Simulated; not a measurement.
The system is NiO2.

```
CELL_PARAMETERS angstrom
2.43770 -1.40705 0.00000
2.43770 1.40705 0.00000
-1.60732 0.00000 4.52531
ATOMIC_POSITIONS crystal
Ni 0.00000 0.00000 0.00000
O 0.26200 0.26200 0.76900
O 0.73800 0.73800 0.23100
```

Base run:

- Program: an electronic-structure code
- Functional: PBEsol
- Potentials or basis: built-in PAW
- Cutoff: 420 eV (not typed: the program's choice for these potentials)
- k mesh: 11 × 11 × 6
- Occupations: fermi-dirac, width 0.05 eV
- Spin: collinear spin, ferromagnetic start
- Starting moments: [1.0, 0.0, 0.0] μB

Its results: band gap on the k mesh 0.67 eV, indirect (least direct gap 0.82 eV); pressure -17.4 GPa; net moment 0.00 μB per cell; largest force 2.117 eV/Å.

Problem. The run is repeated on the same cell with these changes: hubbard terms from none to Ni d U = 1 eV; hubbard projectors from none to ortho-atomic (the default). What comes out?

Solution. Band gap on the k mesh 0.84 eV, indirect (least direct gap 0.99 eV); pressure -17.3 GPa; net moment 0.00 μB per cell; largest force 2.082 eV/Å.

The U term pushes filled and empty states of the shell apart.

Caveats: the PAW data sets come from PBE, with cores solved anew for the run's functional, which leaves a small shift of forces and pressure; forces of over 1 eV/Å show positions far from the minimum, so gaps and moduli don't describe the material at rest; the starting moments weren't kept; the magnetic or orbital state may not be the lowest (some runs).

Wall times with 3 atoms in the input: PBEsol band structure, 41 s; PBEsol+U band structure, 56 s. They ran on 2 threads of AMD EPYC (Zen 3). Launch command: `dft run input.yaml --threads 2 --pin off --max-ram 5632MiB --backend cpu --events-out ev --progress --plain --runs-dir out`. This isn't a like-for-like benchmark. The hosts were shared, and the program was a development build.
